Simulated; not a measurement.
An input (plane waves, PAW) for EuMn2As2 that has something wrong with it:

```yaml
crystal:
  lattice:
    - [3.996191035008, 0.0, 0.0]
    - [-1.998095517504, 3.460802954693, 0.0]
    - [0.0, 0.0, 7.0680009937]
  atoms:
    - { symbol: Eu, position: [0.0, 0.0, 0.0], spin: 7.0, spin_axis: [0.0, 0.0, 1.0] }
    - { symbol: Mn, position: [0.3333333333333, 0.6666666666667, 0.6137510757], spin: 3.5, spin_axis: [0.0, 0.0, 1.0] }
    - { symbol: Mn, position: [0.6666666666667, 0.3333333333333, 0.3862489243], spin: 3.5, spin_axis: [0.0, 0.0, 1.0] }
    - { symbol: As, position: [0.3333333333333, 0.6666666666667, 0.2727889202] }
    - { symbol: As, position: [0.6666666666667, 0.3333333333333, 0.7272110798] }
basis:
  ecutwfc: "400 K"
  ecutrho_ratio: 4
kpoints:
  mp_grid: { grid: [8, 8, 4] }
hamiltonian:
  xc: pbe
scf:
  occupations: { method: gaussian, width: 0.05 }
  max_iter: 60
output:
  forces: true
  stress: true
magnetization:
  noncollinear: true
  spin_orbit: true
```

Launched as:
```sh
dft run input.yaml --threads 4 --pin off --max-ram 7168MiB --backend cpu --events-out ev --progress --plain --runs-dir out
```

What is wrong with it?

A cutoff in the wrong unit. Against the sound input: basis.ecutwfc: 420 → "400 K" (the cap on iterations is only a precaution).

What the program printed:

```
Error: inconsistent input (basis.ecutwfc, kpoints): the smallest per-k basis holds n_pw = 0 plane waves (k-point 1, counted from 0 among those solved) but the deck needs at least 78 band(s) per channel, and no run solves more bands than the smallest per-k basis has plane waves; raise basis.ecutwfc until the smallest per-k basis, which caps the automatic band count, holds at least 78 plane waves
```

The input was refused before any iteration. Cost: 0.09 s on 4 threads of Arm Neoverse V2 (shared host), peak memory 0.12 GiB. The run before the change (PBE with spin–orbit coupling, 420 eV, 8×8×4 mesh) gave:

```tsv
run	P (GPa)	gap on the mesh (eV)	cell moment (μB)	largest force component (eV/Å)
sound	0.0	metal	11.85	0.005
```

The two runs also differ in their start: the sound one had the moments 6.86, 2.64, 2.64, 0.00, 0.00 μB typed, and went on from the state of an earlier run.

The chain of runs began from a cell as deposited in COD, expanded in volume.

Of that run: Without a U the 4f levels of Eu lie too near the Fermi level, so their share of the states there, and what hangs on it, is overstated. Only parallel moments were tried, so the real magnetic order may be another.

On the Eu 4f shell the spin moment is 6.61 μB and the orbital moment 0.32 μB, opposed to it, 6.29 μB net (projected on atomic orbitals, along the moments' axis).
